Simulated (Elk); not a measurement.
Bands of TiAu

```yaml
crystal:
  lattice:
    - [2.98648, 0.00000, 0.00000]
    - [-1.49324, 2.58636, 0.00000]
    - [0.00000, 0.00000, 4.55402]
  atoms:
    - { symbol: Ti, position: [0.00000, 0.00000, 0.00000] }
    - { symbol: Au, position: [0.33333, 0.66667, 0.50000] }
```

Atom numbers follow the list: Ti1, Au2.

Structure from Materials Project entry mp-1217014 (possibly hypothetical), not relaxed further.

Runs of this kind can end on a higher state of the open shell or of the magnetic order, so this needn't be the ground state of the method.

No spin–orbit coupling, which matters for the heavy atoms here.

Computed with DFT, PBE, all-electron APW+lo, Dirac cores, scalar-relativistic bands in Elk 11.2.3 with local patches.

Numerical set-up: a Γ-centred 11×11×6 k mesh, Fermi–Dirac smearing of 0.0544 eV, R·Kmax = 8 on the mean sphere radius, lmax = 10, spin-polarised from start moments Ti1 up, ending with a cell moment of 0.72 μB; no run of a second program bears this one out, and levels, gaps and moments can depend on Elk's basis and start.

Points in fractions of the reciprocal vectors of this cell: Γ (0, 0, 0), M (0.5, 0, 0), K (0.333, 0.333, 0), A (0, 0, 0.5), L (0.5, 0, 0.5), H (0.333, 0.333, 0.5). The path joins them by straight lines in the order Γ–M–K–Γ–A–L–H–A–L; legs that retrace an earlier one aren't tabulated. Energies are in eV from the Fermi level.

Task: Metal or insulator at this level of theory?

Result: No gap opens: metallic or semimetallic.

Task: Tabulate bands 19 to 24 of the spin-down channel, counted from the lowest band of the run, along the path.

Result: 
```csv
k (1/Å),point,band 19,band 20,band 21,band 22,band 23,band 24
0.00,Γ,-3.74,-3.74,-0.66,0.19,1.10,1.10
0.24,,-4.00,-3.80,-0.50,0.08,0.96,1.27
0.49,,-4.06,-3.94,-0.15,-0.13,0.73,1.75
0.73,,-4.11,-3.42,-0.33,-0.15,1.05,2.37
0.97,,-3.12,-2.83,-0.47,-0.32,1.32,2.37
1.21,M,-2.58,-2.03,-0.52,-0.26,0.78,2.37
1.39,,-3.13,-1.48,-0.45,-0.13,0.76,2.28
1.57,,-3.83,-0.80,-0.29,0.11,0.83,2.05
1.74,,-4.43,-0.26,-0.13,0.17,1.11,1.83
1.92,K,-4.78,-0.10,-0.07,0.27,1.28,1.74
2.15,,-4.69,-0.58,-0.14,0.04,1.23,1.86
2.38,,-4.50,-1.99,-0.22,0.07,1.00,2.08
2.62,,-4.20,-3.20,-0.21,0.17,0.59,2.25
2.85,,-4.05,-3.95,-0.12,-0.09,0.66,1.74
3.08,,-3.98,-3.79,-0.51,0.09,0.96,1.26
3.32,Γ,-3.74,-3.74,-0.66,0.19,1.10,1.10
3.49,,-3.74,-3.74,-1.22,0.22,1.13,1.13
3.66,,-3.75,-3.75,-2.37,0.20,1.21,1.21
3.84,,-3.77,-3.77,-3.59,0.15,1.31,1.31
4.01,A,-4.48,-3.77,-3.77,0.12,1.36,1.36
4.25,,-4.58,-3.80,-3.45,0.32,1.23,1.52
4.49,,-4.12,-3.87,-2.68,0.49,1.26,1.96
4.74,,-3.96,-3.46,-1.76,0.36,1.84,1.85
4.98,,-2.85,-2.53,-1.30,0.72,1.34,1.62
5.22,L,-2.58,-1.25,-1.12,0.56,1.06,1.52
5.40,,-2.95,-1.15,-0.91,0.49,1.02,1.75
5.57,,-3.61,-0.88,-0.68,0.28,0.89,2.43
5.75,,-4.25,-0.57,-0.57,0.01,0.75,2.36
5.92,H,-4.71,-0.52,-0.45,-0.12,0.71,2.34
6.16,,-4.52,-0.82,-0.58,0.27,0.59,2.34
6.39,,-4.41,-1.88,-0.94,0.30,1.05,2.13
6.63,,-4.10,-3.17,-1.77,0.34,1.62,1.66
6.86,,-4.09,-3.90,-2.74,0.54,1.15,1.97
7.09,,-4.59,-3.80,-3.48,0.31,1.23,1.51
7.33,A,-4.48,-3.77,-3.77,0.12,1.36,1.36
```

The Elk run behind this (2 atoms in its input) needed 11 min of wall time on one thread (processor not recorded).
